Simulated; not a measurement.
# AlPO4 — field gradients at the nuclei

The cell is an entry of the Crystallography Open Database (COD), ions relaxed with PBE at fixed cell.

```cif
data_AlPO4
_symmetry_space_group_name_H-M 'P3_121'
_symmetry_Int_Tables_number 152
_cell_length_a 4.9270
_cell_length_b 4.9270
_cell_length_c 10.9180
_cell_angle_alpha 90.000
_cell_angle_beta 90.000
_cell_angle_gamma 120.000
loop_
_atom_site_label
_atom_site_type_symbol
_atom_site_symmetry_multiplicity
_atom_site_Wyckoff_symbol
_atom_site_fract_x
_atom_site_fract_y
_atom_site_fract_z
Al Al 3 a 0.4612 0.0000 0.3333
P P 3 b 0.4610 0.0000 0.8333
O7 O 6 c 0.4101 0.2665 0.8796
O13 O 6 c 0.4126 0.3012 0.3938
```

One atom of each set is listed.

The numbers come from a DFT calculation (PBE, plane waves and PAW, scalar-relativistic, 420 eV cutoff, Γ-centred 5×5×2 k-points, Fermi–Dirac smearing 0.02 eV).

Conventions: |V_zz| ≥ |V_yy| ≥ |V_xx|, η = (V_xx − V_yy)/V_zz, C_Q = eQV_zz/h.

²⁷Al: I = 5/2, Q = 146.6 mb; ¹⁷O: I = 5/2, Q = -25.58 mb. Quadrupole moments are those of Pyykkö's year-2017 table.

Question: Give the quadrupolar parameters of the distinct sites.

Answer: 

```json
{"site": "Al", "atoms": "3", "first shell": "4 O at 1.75 Å", "V_xx, V_yy, V_zz (10²¹ V/m²)": "-0.30, -0.70, 0.99", "η": "0.40", "C_Q (MHz)": "3.52"}
{"site": "P", "atoms": "3", "first shell": "4 O at 1.54 Å", "V_xx, V_yy, V_zz (10²¹ V/m²)": "-0.013, -0.41, 0.42", "η": "0.94", "C_Q (MHz)": "–"}
{"site": "O7", "atoms": "6", "first shell": "1 P at 1.54 Å, 1 Al at 1.75 Å, angle 138°", "V_xx, V_yy, V_zz (10²¹ V/m²)": "-4.40, -6.12, 10.51", "η": "0.16", "C_Q (MHz)": "-6.50"}
{"site": "O13", "atoms": "6", "first shell": "1 P at 1.54 Å, 1 Al at 1.75 Å, angle 139°", "V_xx, V_yy, V_zz (10²¹ V/m²)": "-4.11, -6.47, 10.58", "η": "0.22", "C_Q (MHz)": "-6.54"}
```

At O7 and O13 V_zz points along the shorter of its two bonds, to P (within 9°) in each case.

P has no stable isotope with a ground-state quadrupole moment in the table, so no C_Q is given.

Where η is near 1 the sign of V_zz means little.

The relaxation (6 steps) took 56 s of wall time (56 s of CPU time) and 0.61 GiB at its peak, on 1 thread of Intel Xeon Platinum 8488C (Sapphire Rapids) (x86_64; 64 cores open to the job, memory cap 2.5 GiB, no GPU), a shared host with a load of 0.6 a core.
